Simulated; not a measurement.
# CaF2 (P4/mmm): a series of runs

The runs below take CaF2 through band structure, with PBE0, PBEsol0, B3LYP, HSE06.

Everything below comes from runs of the program. Logs are shortened: lines on timing, memory, paths and dates and some standing lists are left out, and cuts for length are marked.

**1. The crystal as given**

It takes space group P4/mmm (No. 123, tetragonal). The conventional cell has a = 3.750 Å, b = 3.750 Å, c = 3.023 Å, α = 90.00°, β = 90.00°, γ = 90.00°. Ca (site symmetry 4/mmm) has 8 F at 2.41 Å as nearest neighbours. Around F (site symmetry mmm) lie 4 Ca at 2.41 Å and 4 F at 2.65 Å.

The cell comes from a database or a generator and needn't be the stable form of this composition.

**2. Band structure, PBE0**

File input:

```
crystal:
  lattice:
    - [3.749573, 0.0, 0.0]
    - [0.0, 3.749573, 0.0]
    - [0.0, 0.0, 3.022894]
  atoms:
    - { symbol: Ca, position: [0.0, 0.0, 0.5] }
    - { symbol: F, position: [0.5, 0.0, 0.0] }
    - { symbol: F, position: [0.0, 0.5, 0.0] }
hamiltonian:
  xc: pbe0
  pseudopotentials: { kind: paw }
kpoints:
  mp_grid: { grid: [4, 4, 5] }
  band_path:
    path:
      - [[0.0, 0.0, 0.0], [0.0, 0.5, 0.0], [0.5, 0.5, 0.0], [0.0, 0.0, 0.0], [0.0, 0.0, 0.5], [0.0, 0.5, 0.5], [0.5, 0.5, 0.5], [0.0, 0.0, 0.5]]
      - [[0.0, 0.5, 0.0], [0.0, 0.5, 0.5]]
      - [[0.5, 0.5, 0.0], [0.5, 0.5, 0.5]]
    npoints: 4
scf:
  occupations: { method: fermi_dirac, width: 0.05 }
  n_extra_bands: 7
output:
  forces: true
  stress: true
  eigenvalues: true
  fatbands: false
```

Potentials or basis: built-in PAW.

The log of the run:

```text
Warning: output.stress: scf.convergence.dr2_threshold = 1e-7 eV (the SCF's general default) is looser than the 3e-10 eV advised for a printed stress (1e-10 eV for each atom of the cell: 3). What an SCF threshold leaves in a stress goes as its square root, and in the free energy as the threshold itself, and one threshold admits the most on a small cell: of the crystals measured, under no hybrid functional and no lock of the moments, on runs that ended without the residual-converged pass, on stresses that held no estimate of that error, the worst erred by over 100 MPa in a component at 1e-7 eV an atom and by under 5 at 1e-10. Set scf.convergence.dr2_threshold to 3e-10 eV or tighter. The threshold is an SCF's pass mark: one that does not reach it within its budget of iterations ends unconverged, or closes short of it on a stop that the run arms, and scf.convergence.dr2_threshold's page says what that costs each kind of run
Warning: output.stress: scf.exx.energy_threshold = 1e-6 eV is looser than the 3e-8 eV advised for a stress under a hybrid functional (1e-8 eV for each atom of the cell: 3). Every SCF of the exchange loop can meet its threshold on dr2 while the loop round them stops early: no threshold on dr2 bounds what that leaves in the stress. Set scf.exx.energy_threshold to 3e-8 eV or tighter. The threshold is the loop's pass mark: a loop that does not reach it within its budget of cycles ends unconverged, and scf.exx.energy_threshold's page has the law
scf.n_extra_bands = 7 over 12 filled bands (N_el = 24.0): the run solves 19 bands
GPUs: using 1 of 1 available (devices: 1).
Engine: dft, x86_64-unknown-linux-gnu
Pseudopotentials: kind: paw
Pseudopotential: Ca, paw, valence charge 10, recommended cutoff 420 eV (normal), Ca.paw
Pseudopotential: F, paw, valence charge 7, recommended cutoff 420 eV (normal), F.paw
Functional definition: PBE0
  parameter a = 0.25
  parameter kappa = 0.804
  parameter beta = 0.06672455060314922
  exchange = (1 - a)*pbe_x(kappa = kappa, mu = beta*pi^2/3) + a*exact_x
  correlation = pbe_c(beta = beta)
device memory: the entry about to start is reckoned to put 0.5 GiB on a device that reports 66.8 GiB free (of which the cap on the GPU budget leaves the run 18.0 GiB)
GPU FFT provider: cuFFT
GPU libraries: cuBLAS 13.8.2, cuFFT 12.4.0, cuSOLVER 12.3.4
Crystal: 3 atoms, lattice volume = 42.500 Å³
Basis set: ecut = 420 eV, 819 PW (Γ), exchange–correlation on 54×54×48 points (8 copies of the dense FFT grid, shifted against one another)
Bands: 19, of which v1, the nominal top of the filled ones, is band 12 counted from 1 (11 counted from 0)
Symmetry: 16 space group operations
Space group: P4/mmm (ITA 123), of the structure as read, at distance tolerance 3.5e-5 Å
k-points: 18 of 80
Non-local potential: Ca, projectors of the file, l = 0: 3, l = 1: 2, l = 2: 2
Non-local potential: F, projectors of the file, l = 0: 2, l = 1: 2, l = 2: 1
PAW form: soft (Blöchl's): semilocal exchange-correlation on the pseudo side does not see the compensation charge
PAW frozen core: Ca, regenerated for the run's functional, and the local potential with it (the file was generated under x = pbe(κ = 0.804, μ = 0.2195149727645171), c = pbe(β = 0.06672455060314922))
PAW frozen core: F, regenerated for the run's functional, and the local potential with it (the file was generated under x = pbe(κ = 0.804, μ = 0.2195149727645171), c = pbe(β = 0.06672455060314922))
PAW one-centre angular grid: Ca, 110 points (default); XC on 64 Gauss nodes
PAW one-centre angular grid: F, 110 points (default); XC on 64 Gauss nodes
Initial density: superposition of atomic densities (neutral atoms: chi_scale 0, normalization atom), corrected by the library's trained network
Initial wavefunctions: pseudopotential atomic-orbital guess
GPU buffer pool allocated for 17496 grid points (all kernels)
GPU transforms: local potential and band sums: pruned to the plane-wave sphere, on 25×25×24
Functional: x = pbe(κ = 0.804, μ = 0.2195149727645171), c = pbe(β = 0.06672455060314922), warm-up for x = 0.75 pbe(κ = 0.804, μ = 0.2195149727645171) + 0.25 exact, c = pbe(β = 0.06672455060314922)
SCF iter   1: F=—  HF=-3439.088272 eV  |F-HF|=—  |Δ(HF+E_count)|=         —  Δρ=1.08e-3  dr2=2.58e-4  ethr=1.77e-3  ⟨swp⟩=2.2  Hψ=2412  notcnv=0
preconditioner: auto → none  [insulator: Δε(μ)=5.166 eV  Ē_g=19.217 eV  σ=0.050 eV  W_gap=1.00  n_scr=10 (ndim 8)  ℏωp=26.7 eV  f_vac=0.133  D(μ)=0.00/eV (n_scr^D=0)]
SCF iter   2: F=-3439.088542 eV  HF=-3439.088457 eV  |F-HF|=8.45e-5  |Δ(HF+E_count)|=   1.85e-4  Δρ=4.43e-4  dr2=3.37e-5  ethr=1.07e-6  ⟨swp⟩=4.2  Hψ=813  notcnv=0  defer=4
SCF 1 stopped early in 2 iterations: F = -3439.088542 eV  dr2 = 3.37e-5
device memory: the entry about to start is reckoned to put 1.1 GiB on a device that reports 66.7 GiB free (of which the cap on the GPU budget leaves the run 18.0 GiB)
GPU FFT provider: cuFFT
GPU libraries: cuBLAS 13.8.2, cuFFT 12.4.0, cuSOLVER 12.3.4
Initial density: handed on by an earlier stage of this run
Initial wavefunctions: those handed on with the density
GPU buffer pool allocated for 17496 grid points (all kernels)
GPU transforms: local potential and band sums: pruned to the plane-wave sphere, on 25×25×24
Functional: x = 0.75 pbe(κ = 0.804, μ = 0.2195149727645171) + 0.25 exact, c = pbe(β = 0.06672455060314922)
Exchange kernel: α = 0.2500, full range, Wigner–Seitz truncation, v(0) = 7749.2156 eV·Å³, q-mesh 4×4×5, nearest image of the exchange supercell L = 15.00 Å, pair-density grid 18×18×15, without the augmentation charges, whose exchange is taken in its separable form by FFT convolution over the k-point mesh (sized by the pseudopotential files, 25×25×24 at the most), smooth part of the exact exchange by density-matrix convolution in up to 1.09 GiB of GPU memory as planned if the GPU has room (build and FFT work areas not counted)
Frozen-core exchange: fock
SCF iter   1: F=—  HF=-3440.086430 eV  |F-HF|=—  |Δ(HF+E_count)|=         —  Δρ=9.81e-3  dr2=5.42e-2  ethr=1.40e-6  ⟨swp⟩=6.0  Hψ=1612  notcnv=0
preconditioner: auto → none  [insulator: Δε(μ)=8.602 eV  Ē_g=23.246 eV  σ=0.050 eV  W_gap=1.00  n_scr=10 (ndim 8)  ℏωp=26.7 eV  f_vac=0.134  D(μ)=0.00/eV (n_scr^D=0)]
SCF iter   2: F=—  HF=-3440.069077 eV  |F-HF|=—  |Δ(HF+E_count)|=   1.74e-2  Δρ=6.80e-3  dr2=7.15e-3  ethr=1.40e-6  ⟨swp⟩=4.2  Hψ=1330  notcnv=0
SCF iter   3: F=—  HF=-3440.076382 eV  |F-HF|=—  |Δ(HF+E_count)|=   7.30e-3  Δρ=2.43e-3  dr2=1.90e-3  ethr=1.40e-6  ⟨swp⟩=4.1  Hψ=1125  notcnv=0
SCF iter   4: F=—  HF=-3440.075678 eV  |F-HF|=—  |Δ(HF+E_count)|=   7.04e-4  Δρ=9.95e-4  dr2=3.02e-4  ethr=1.40e-6  ⟨swp⟩=3.0  Hψ=622  notcnv=0
SCF iter   5: F=—  HF=-3440.076001 eV  |F-HF|=—  |Δ(HF+E_count)|=   3.24e-4  Δρ=6.37e-4  dr2=1.34e-4  ethr=9.30e-7  ⟨swp⟩=3.2  Hψ=676  notcnv=0
iter 6 solved again at ethr=6.46e-10 eV; its pass at ethr=5.01e-7 eV (dr2=1.55e-7 eV) is discarded
SCF iter   6: F=-3440.075961 eV  HF=-3440.075961 eV  |F-HF|=1.44e-8  |Δ(HF+E_count)|=   4.05e-5  Δρ=3.72e-5  dr2=3.98e-7  ethr=6.46e-10  ⟨swp⟩=5.3  Hψ=1943  notcnv=0
SCF 2 stopped early in 6 iterations: F = -3440.075961 eV  dr2 = 3.98e-7
hybrid outer 1: dexx = +1.062e-2 eV, tail = 1.62e-5 eV
GPU FFT provider: cuFFT
GPU libraries: cuBLAS 13.8.2, cuFFT 12.4.0, cuSOLVER 12.3.4
GPU buffer pool allocated for 17496 grid points (all kernels)
GPU transforms: local potential and band sums: pruned to the plane-wave sphere, on 25×25×24
Exchange kernel: α = 0.2500, full range, Wigner–Seitz truncation, v(0) = 7749.2156 eV·Å³, q-mesh 4×4×5, nearest image of the exchange supercell L = 15.00 Å, pair-density grid 18×18×15, without the augmentation charges, whose exchange is taken in its separable form by FFT convolution over the k-point mesh (sized by the pseudopotential files, 25×25×24 at the most), smooth part of the exact exchange by density-matrix convolution in up to 1.09 GiB of GPU memory as planned if the GPU has room (build and FFT work areas not counted)
Frozen-core exchange: fock
SCF iter   1: F=—  HF=-3440.076214 eV  |F-HF|=—  |Δ(HF+E_count)|=         —  Δρ=5.62e-5  dr2=9.28e-7  ethr=3.37e-7  ⟨swp⟩=3.4  Hψ=849  notcnv=0
preconditioner: auto → none  [insulator: Δε(μ)=8.273 eV  Ē_g=23.055 eV  σ=0.050 eV  W_gap=1.00  n_scr=10 (ndim 8)  ℏωp=26.7 eV  f_vac=0.143  D(μ)=0.00/eV (n_scr^D=0)]
SCF iter   2: F=—  HF=-3440.076214 eV  |F-HF|=—  |Δ(HF+E_count)|=   1.55e-7  Δρ=1.92e-5  dr2=7.85e-8  ethr=3.29e-9  ⟨swp⟩=3.6  Hψ=669  notcnv=0
SCF iter   3: F=-3440.076214 eV  HF=-3440.076214 eV  |F-HF|=1.70e-9  |Δ(HF+E_count)|=   1.59e-7  Δρ=3.69e-6  dr2=2.14e-9  ethr=2.35e-10  ⟨swp⟩=3.6  Hψ=763  notcnv=0  defer=2
SCF 3 converged in 3 iterations: F = -3440.076214 eV  dr2 = 2.14e-9
  Residual-converged pass: ⟨swp⟩=3.1  Hψ=738  notcnv=0  max |occ|·‖R‖ = 2.4e-6 eV (tolerance 2.4e-6 eV)  dr2=2.25e-9  dr2_onsite=4.87e-10  max |Δocc| = 0.0e0
hybrid outer 2: dexx = +2.687e-7 eV, tail = 1.16e-8 eV, Δε = 1.84e-3 eV (about 5.74e-5 eV left of the loop's levels)
device memory: the entry about to start is reckoned to put 0.4 GiB on a device that reports 60.7 GiB free (of which the cap on the GPU budget leaves the run 18.0 GiB)
NSCF: frozen V_eff on 39 k-points, pencils in batches of 32, up to order 84
hybrid SCF converged: 2 outer / 9 inner (+2 warm-up), last move |dexx| = 2.69e-7 eV, tail = 1.16e-8 eV
Stability not checked: this state was not tested for a lower state beside it, because the functional holds exact exchange (a hybrid, or Hartree-Fock), whose exchange loop this test does not read (fock_operator; see scf.lower_state_search)
Free energy (F): -3440.076214 eV
Frozen-core exchange: fock
Harris-Foulkes:  -3440.076214 eV  (|F-HF|=1.70e-9)
Internal energy: -3440.076214 eV  (E = F + TS)
E sigma→0 (E₀):  -3440.076214 eV
Fermi energy:    5.781953 eV
--- Per-component energies (eV) ---
  E_band       = -262.844686
  E_kinetic    = 696.186821
  E_local      = -1856.827122  (includes V_loc(G=0)·N_el)
  E_nonlocal   = 207.061679
  E_hartree    = 665.964168
  E_xc         = -230.278708
  E_vxc        = -291.457776  (∫ρ·V_xc dr)
  E_exx        = -92.288373  (= α·E_x^exact, valence–valence)
  E_paw        = -1237.273746  (= ΣΔE_a)
  E_vpaw       = -165.164978  (= ΣTr[D̂ρ^β])
  E_aug_tail   = 0.004125  (compensation charges beyond the density's cutoff)
  E_ewald      = -1592.422510
  E_core_change = -0.202545  (= ΣΔE_core)
  E_smearing   = -0.000000  (= −TS)
  E_closure    = -0.000004  (closes the sum)
  Σ components = -3440.076214   (vs F -3440.076214, Δ=0.00e0)
--- Forces (eV/Å), atoms counted from 1 ---
  atom   1  Ca     0.00000000    -0.00000000    -0.00000000
  atom   2  F      0.00000000    -0.00000000     0.00000000
  atom   3  F      0.00000000     0.00000000    -0.00000000
  max |Σ_I F_I| component: 3.63e-29 eV/Å
--- Stress (GPa, compression-positive) ---
       -2.110476       0.000000       0.000000
        0.000000      -2.110476       0.000000
        0.000000       0.000000      -2.403259
  P = ⅓ Tr σ = -2.2081 GPa (-22.081 kbar)
--- Band table (eV; the first three rows and the last of 18) ---
  k-point 0: bands = ["-37.9707", "-20.4881", "-19.8269", "-17.4388", "-17.4388", "-17.1698", "-0.7631", "-0.7631", "0.2153", "0.6146", "1.0512", "1.0512", "9.8904", "11.0616", "12.6211", "13.4078", "14.2528", "14.2528", "20.1439"]
  k-point 1: bands = ["-37.9303", "-20.6688", "-19.7763", "-17.3855", "-17.3855", "-17.1413", "-0.9724", "-0.9724", "-0.4945", "0.0524", "1.0488", "1.0488", "11.0203", "12.3425", "13.3682", "13.6077", "14.4957", "14.4957", "20.4031"]
  k-point 2: bands = ["-37.8639", "-20.9651", "-19.6926", "-17.2975", "-17.2975", "-17.0764", "-1.4638", "-1.3270", "-1.3270", "-0.7451", "1.0774", "1.0774", "13.0635", "13.9628", "14.4551", "14.9163", "14.9163", "15.4998", "19.4224"]
  k-point 17: bands = ["-37.8436", "-20.1283", "-20.1283", "-17.9324", "-17.3674", "-17.3674", "-1.1405", "-0.9545", "-0.4509", "-0.4509", "0.8675", "1.6186", "11.3368", "13.0204", "13.0204", "14.3714", "14.9319", "19.6852", "19.8141"]
```

It took 22 s on 1 × NVIDIA H100 80GB HBM3 with 2 threads of AMD EPYC 7R13 (Zen 3), shared host; peak memory 1.5 GiB.

What came out:

```
Free energy             : -3440.0762 eV
Pressure                : -2.2 GPa
Band gap on the k mesh  : 8.27 eV, indirect (least direct gap 8.84 eV)
Band gap along the path : 8.26 eV, indirect (least direct gap 8.84 eV)
```

Levels at the corners of the path, in eV from the valence-band top:
```tsv
point	band 9	band 10	band 11	band 12	band 13	band 14	band 15	band 16
Γ	-1.41	-1.01	-0.58	-0.58	8.26	9.43	10.99	11.78
X	-1.61	-1.56	-1.45	-1.20	9.59	11.14	11.75	12.20
M	-1.54	-1.54	-1.02	-0.09	10.54	10.97	13.57	13.76
Γ	-1.41	-1.01	-0.58	-0.58	8.26	9.43	10.99	11.78
Z	-3.02	-2.50	-0.54	-0.54	11.85	12.40	13.00	13.37
R	-2.20	-1.77	-1.39	-1.15	11.49	11.57	12.75	13.10
A	-2.13	-2.13	-0.73	0.00	9.57	11.23	11.23	12.66
Z	-3.02	-2.50	-0.54	-0.54	11.85	12.40	13.00	13.37
X	-1.61	-1.56	-1.45	-1.20	9.59	11.14	11.75	12.20
R	-2.20	-1.77	-1.39	-1.15	11.49	11.57	12.75	13.10
M	-1.54	-1.54	-1.02	-0.09	10.54	10.97	13.57	13.76
A	-2.13	-2.13	-0.73	0.00	9.57	11.23	11.23	12.66
```

Caveat: the PAW data sets come from PBE, with cores solved anew for the run's functional, which leaves a small shift of forces and pressure; the thresholds are loose for stress.

[end of part 1 of 2]
